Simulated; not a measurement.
Crystal: LaSe.

```
La Se
1.0
     0.00000    3.03000    3.03000
     3.03000    0.00000    3.03000
     3.03000    3.03000    0.00000
La Se
1 1
Direct
  0.00000 0.00000 0.00000
  0.50000 0.50000 0.50000
```

* Program: an electronic-structure code
* Task: relaxation of cell and atoms
* Functional: BLYP
* Potentials or basis: built-in PAW
* Cutoff: 420 eV (not typed: the program's choice for these potentials)
* k mesh: 8 × 8 × 8
* Occupations: fermi-dirac, width 0.05 eV
* Spin: no spin polarisation

At the start: volume 27.82 Å³/atom.

**Question.** How do energy, volume and symmetry change on relaxing?

**Answer.** It ends after 6 steps and the volume is 30.17 Å³/atom (+8.4 %); space group Fm-3m (No. 225, to 0.05 Å).

Step by step:
| step | energy change (eV) | largest force (eV/Å) | volume (Å³) |
| --- | --- | --- | --- |
| 1 | 0.0000 | 0.0000 | 55.64 |
| 2 | -0.0379 | 0.0000 | 64.18 |
| 3 | -0.0778 | 0.0000 | 60.87 |
| 4 | -0.0786 | 0.0000 | 60.27 |
| 5 | -0.0787 | 0.0000 | 60.33 |
| 6 | -0.0791 | 0.0000 | 60.33 |

Final structure:
```yaml
crystal:
  lattice:
    - [0.00000, 3.11298, 3.11298]
    - [3.11298, 0.00000, 3.11298]
    - [3.11298, 3.11298, 0.00000]
  atoms:
    - { symbol: La, position: [0.00000, 0.00000, 0.00000] }
    - { symbol: Se, position: [0.50000, 0.50000, 0.50000] }
```

Caveat: the plane-wave basis is chosen anew once the cell has moved, so the energies of steps on either side of that aren't comparable; the PAW data sets come from PBE, with cores solved anew for the run's functional, which leaves a small shift of forces and pressure.

The BLYP cell relaxation behind this (2 atoms in its input) took 5.1 s on 2 threads of Intel Xeon Platinum 8488C (Sapphire Rapids), with a peak memory of 0.44 GiB. The command was `dft run input.yaml --threads 2 --pin off --max-ram 5632MiB --backend cpu --events-out ev --progress --plain --runs-dir out`. The host was shared, and the program was a development build.
